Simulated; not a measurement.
# Aluminium, fcc under r²SCAN: from relaxation to bulk modulus

The plan for aluminium in the fcc structure: relax it, solve it on a dense k-mesh, switch on spin-orbit coupling, then scale the cell to 7 volumes from 88 to 112 % of the relaxed one and try a fit of the equation of state. The k-meshes are 13×13×13 for the relaxation; 22×22×22 for the dense run; 14×14×14 for spin-orbit coupling; 22×22×22 for the volumes. It starts from a deposited cell (COD).

Method: DFT r2SCAN, plane waves (500 eV) with PAW, scalar-relativistic; PBE-made PAW files.

**1. Starting point**

It takes space group Fm-3m (No. 225, cubic). The conventional cell has a = 4.050 Å, b = 4.050 Å, c = 4.050 Å, α = 90.00°, β = 90.00°, γ = 90.00°. Al (site symmetry m-3m) has 12 Al at 2.86 Å as nearest neighbours.

Coordinates:

```cif
data_structure
_symmetry_space_group_name_H-M 'Fm-3m'
_symmetry_Int_Tables_number 225
_cell_length_a 4.0496
_cell_length_b 4.0496
_cell_length_c 4.0496
_cell_angle_alpha 90.000
_cell_angle_beta 90.000
_cell_angle_gamma 90.000
_cell_volume 66.41
loop_
_atom_site_label
_atom_site_type_symbol
_atom_site_symmetry_multiplicity
_atom_site_Wyckoff_symbol
_atom_site_fract_x
_atom_site_fract_y
_atom_site_fract_z
_atom_site_occupancy
Al1 Al 4 a 0.00000 0.00000 0.00000 1
```

**2. Relaxation of the cell**

Contents of input.yaml:

```yaml
crystal:
  lattice:
    - [0.0, 2.02479, 2.02479]
    - [2.02479, 0.0, 2.02479]
    - [2.02479, 2.02479, 0.0]
  atoms:
    - { symbol: Al, position: [0.0, 0.0, 0.0] }
hamiltonian:
  xc: r2scan
  pseudopotentials:
    kind: paw
    paw:
      Al: "pseudopotentials/Al.paw"
basis:
  ecutwfc: 500
  fft_grid_basis: typed
kpoints:
  mp_grid: { grid: [13, 13, 13], shift: [0, 0, 0] }
magnetization:
  spin_polarized: false
scf:
  occupations: { method: fermi_dirac, width: 0.1 }
relax:
  max_steps: 60
  f_tol: 0.01
  cell: {}
```

After this run come: Dense single point; A two-component run at the same geometry; The cell scaled to 88 % of its volume; The cell scaled to 92 % of its volume; The cell scaled to 96 % of its volume; The cell scaled to 100 % of its volume; The cell scaled to 104 % of its volume; The cell scaled to 108 % of its volume; The cell scaled to 112 % of its volume.

Q: Predict the outcome of this session. Wanted: space group; conventional cell; volume; shortest distance; gap on the mesh; V₀, B₀, B₀′.

As calculated:

| quantity | value |
| --- | --- |
| space group (spins left aside) | Fm-3m (No. 225) |
| conventional cell | a = 3.993 Å |
| volume | 15.921 Å³/atom |
| shortest distance | 2.824 Å |
| against the deposited volume | -4.1 % (16.602 Å³/atom) |
| gap on the mesh | none (levels filled in part) |
| V₀, B₀, B₀′ | 15.916 Å³/atom, 92 GPa, 4.5 |

In words: The relaxed volume lies 4.1 % below the deposited cell. The deposited cell holds zero-point motion and, unless taken cold, thermal expansion, which account for some of this. Levels at the Fermi energy are filled in part, as in a metal. Totals with and without spin-orbit coupling (+0.16 eV/atom apart) can't be read as binding, since the two-component data shift the zero of energy. The fitted modulus is 92 GPa.

Timing: 10 timed runs behind this took 4.1 to 11 s of wall time each (median 6.5 s), on one thread (processor not recorded). For example: r2SCAN equation of state (7 runs), 5 to 7.5 s each; r2SCAN relaxation, 11 s. The times give a sense of scale, and aren't a controlled comparison. The program was a development build.
